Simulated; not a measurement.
# InGa3N4 as a strained film

The calculation used DFT r2SCAN, scalar-relativistic, plane waves, PAW. (500 eV cutoff, 12×12×4 k-mesh, Gaussian smearing of 0.02 eV, no spin polarisation)

Reference structure (relaxed):

```yaml
crystal:
  lattice:
    - [3.26690, 0.00000, 0.00000]
    - [-1.63345, 2.82922, 0.00000]
    - [0.00000, 0.00000, 10.71875]
  atoms:
    - { symbol: In, position: [0.00000, 0.00000, 0.99818] }
    - { symbol: Ga, position: [0.66667, 0.33333, 0.25949] }
    - { symbol: Ga, position: [0.66667, 0.33333, 0.73771] }
    - { symbol: Ga, position: [0.00000, 0.00000, 0.49846] }
    - { symbol: N, position: [0.66667, 0.33333, 0.08010] }
    - { symbol: N, position: [0.66667, 0.33333, 0.55597] }
    - { symbol: N, position: [0.00000, 0.00000, 0.31678] }
    - { symbol: N, position: [0.00000, 0.00000, 0.79511] }
```

The a-b plane is strained alike in both directions, as on a substrate, while c and the atoms relax within the symmetry that the strain leaves. Stress is positive in compression; energies are free energies at the smearing used, per atom.

| strain (%) | c (Å) | σ in plane (GPa) | ΔE (meV/atom) |
| --- | --- | --- | --- |
| -2.0 | 10.8308 | 7.98 | 11.94 |
| -1.0 | 10.7746 | 3.84 | 2.91 |
| +0.0 | 10.7188 | 0.00 | 0.00 |
| +1.0 | 10.6619 | -3.57 | 2.81 |
| +2.0 | 10.6051 | -6.84 | 10.95 |

Get the biaxial modulus twice, from the stresses and from the energies of the innermost pair.

From stress: M = −Δσ/Δε = (3.84 − (-3.57)) / 0.020 = 370 GPa. Two in-plane directions each store σε/2, so the energy density is Mε²: M = (mean ΔE)/(V ε²) = 2.86 meV / (12.384 Å³ × 0.010²) × 0.16022 GPa Å³/meV = 370 GPa. The two agree.

How well does Mε², with M from the stresses, predict the outermost points?

11.4 meV predicted against 11.9 computed at -2.0 %; 11.4 meV predicted against 11.0 computed at +2.0 %. The departures hold terms beyond second order and the noise of the energies.

How does c respond, and up to what thickness can a film with 1 % or 2 % misfit stay coherent on a thick substrate?

c answers with ε_c = −0.53 ε. In an isotropic solid that ratio is 2ν/(1 − ν), so ν = r/(2 + r) = 0.21. A film of thickness h stores Mε²h per area, 37.0 mJ/m² per nm at 1 %. The Matthews–Blakeslee balance for pure edge misfit dislocations, h = b/(8πf(1 + ν)) × (ln(h/b) + 1), with b taken as the in-plane vector a = 3.27 Å, solved by iteration, gives 3.7 nm at f = 1 % and 1.3 nm at 2 %. This is an isotropic estimate in which the moduli cancel; the real Burgers vector, glide system, anisotropy and slow kinetics can shift it by a factor of a few, mostly upward.

Cost: 5 runs of about 14 core-minutes in all, on Oxide Virtual Turin-like Processor (Zen 5) (shared hosts).